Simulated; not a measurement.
# Te2W: the cost of one run

Method: DFT PBEsol+D3(BJ), scalar-relativistic, plane waves, PAW.

12 further runs of the same task are left out: 12 set aside as unsound or not needed.

## Step 1: Starting point

It takes space group P-6m2 (No. 187, hexagonal). The conventional cell has a = 3.436 Å, b = 3.436 Å, c = 20.829 Å, α = 90.00°, β = 90.00°, γ = 120.00°. Te (site symmetry 3m) has 3 W at 2.70 Å as nearest neighbours. W (site symmetry 3m) is surrounded by 6 Te at 2.70 Å. W (site symmetry -6m2) is surrounded by 6 Te at 2.70 Å.

Coordinates:

```
CELL_PARAMETERS angstrom
3.43645 0.00000 0.00000
-1.71822 2.97605 0.00000
0.00000 0.00000 20.82896
ATOMIC_POSITIONS crystal
Te 0.00000 0.00000 0.08765
Te 0.33333 0.66667 0.59129
Te 0.33333 0.66667 0.23334
Te 0.33333 0.66667 0.76666
Te 0.33333 0.66667 0.40871
Te 0.00000 0.00000 0.91235
W 0.00000 0.00000 0.67890
W 0.00000 0.00000 0.32110
W 0.33333 0.66667 0.00000
```

It goes back to an entry of the Materials Project, which need not be the stable form.

It is the result of an earlier relaxation at this level (volume 23.67 Å³/atom; gap on the mesh: 0.73 eV).

## Step 2: The scan

The energy is mapped over a normal mode and a strain (zone-centre modes of the cell shown) (x along [1 0 0], y along [1 2 0], z along [0 0 1] of the conventional cell).

First coordinate, amplitude of mode 4 (11 cm⁻¹), largest displacement in the unstrained cell: 11 values from −0.648 Å. Second coordinate, equal normal strain along x, y and z: 7 values from −2.50 %.

Nothing else is relaxed (the pattern is fixed in fractional coordinates). Energies count from the relaxed high-symmetry cell. Points are written as (first, second).

The modes come from a phonon run on the reference cell, made beforehand.

Displacement patterns for an amplitude of 1 (Å):

```csv
atom,x1,y1,z1
Te1,-0.047,0.000,0.000
Te2,1.000,0.000,0.000
Te3,-0.923,0.000,0.000
Te4,0.923,0.000,0.000
Te5,-1.000,0.000,0.000
Te6,0.047,0.000,0.000
W7,0.960,0.000,0.000
W8,-0.960,0.000,0.000
W9,0.000,0.000,0.000
```

## Step 3: Point (−0.518 Å, −1.67 %)

input.yaml

```yaml
crystal:
  lattice:
    - [3.3790612065, 0.0, 0.0]
    - [-1.6895306033, 2.9263528457, 0.0]
    - [0.0, 0.0, 20.4811183855]
  atoms:
    - { symbol: Te, position: [0.0071031082, 0.0, 0.0876507781] }
    - { symbol: Te, position: [0.1824799783, 0.6666666667, 0.5912945679] }
    - { symbol: Te, position: [0.4725641452, 0.6666666667, 0.2333441186] }
    - { symbol: Te, position: [0.1941025215, 0.6666666667, 0.7666558814] }
    - { symbol: Te, position: [0.4841866884, 0.6666666667, 0.4087054321] }
    - { symbol: Te, position: [-0.0071031082, 0.0, 0.9123492219] }
    - { symbol: W, position: [-0.1448318696, 0.0, 0.6788956289] }
    - { symbol: W, position: [0.1448318696, 0.0, 0.3211043711] }
    - { symbol: W, position: [0.3333333333, 0.6666666667, 0.0] }
basis:
  ecutwfc: 420
kpoints:
  mp_grid: { grid: [9, 9, 2] }
hamiltonian:
  xc: pbesol
  pseudopotentials: { kind: paw, paw: { folder: soft_1 } }
  dispersion: d3bj
scf:
  occupations: { method: gaussian, width: 0.05 }
output:
  forces: true
  stress: true
  eigenvalues: true
```

The run is started by

```
> dft run input.yaml --threads 4 --pin off --max-ram 8192MiB --backend cpu --events-out ev --progress --plain --runs-dir out
```

Q: Estimate wall time and peak memory on 4 threads of AMD EPYC 9R45 (Zen 5), shared host.

About 6.1 s, with a peak of 1.1 GiB.
